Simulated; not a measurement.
Here is a calculation.

input.yaml

```yaml
crystal:
  lattice:
    - [5.420468, -1.720512, 0.0]
    - [5.420468, 1.720512, 0.0]
    - [-2.390487, 0.0, 7.551429]
  atoms:
    - { symbol: Se, position: [0.583233, 0.583233, 0.703526] }
    - { symbol: Mg, position: [0.279588, 0.279588, 0.672988] }
    - { symbol: Mg, position: [0.95013, 0.95013, 0.454399] }
    - { symbol: Mg, position: [0.656875, 0.656875, 0.29167] }
    - { symbol: Mg, position: [0.339645, 0.339645, 0.10467] }
    - { symbol: Mg, position: [0.023862, 0.023862, 0.939414] }
hamiltonian:
  xc: r2scan
  pseudopotentials: { kind: paw }
kpoints:
  mp_grid: { grid: [8, 8, 4] }
scf:
  occupations: { method: fermi_dirac, width: 0.05 }
output:
  forces: true
  stress: true
  eigenvalues: true
relax:
  f_tol: 0.01
  max_steps: 40
  cell: { stress_tol: 0.05 }
```

Potentials or basis: built-in PAW.

Run with:

```bash
$ dft run input.yaml --threads 2 --pin off --max-ram 5632MiB --backend cpu --events-out ev --progress --plain --runs-dir out
```

Question: Predict the band gap on the k mesh.

Answer: None (metal or under the smearing width).

Question: Estimate the relaxed cell.

Answer: a = 5.604 Å, b = 5.604 Å, c = 7.842 Å, α = 105.24°, β = 105.24°, γ = 35.79°.

Question: What does it give for the space group after relaxing (to 0.05 Å)?

Answer: Cm (No. 8).

Question: Predict the relaxed volume.

Answer: 23.07 Å³/atom.

The path:
```csv
step,energy change (eV),largest force (eV/Å),volume (Å³)
1,0.0000,0.1718,140.85
2,-0.0173,0.0313,138.75
3,-0.0189,0.0248,138.34
4,-0.0201,0.0098,138.41
5,-0.0198,0.0098,138.41
```

Caveat: the plane-wave basis is chosen anew once the cell has moved, so the energies of steps on either side of that aren't comparable; the PAW data sets come from PBE, with cores solved anew for the run's functional, which leaves a small shift of forces and pressure.

The r2SCAN cell relaxation behind this (6 atoms in its input) took 2.9 min on 2 threads of AMD EPYC 7R43 (Zen 3), with a peak memory of 1.1 GiB. The host was shared, and the program was a development build.
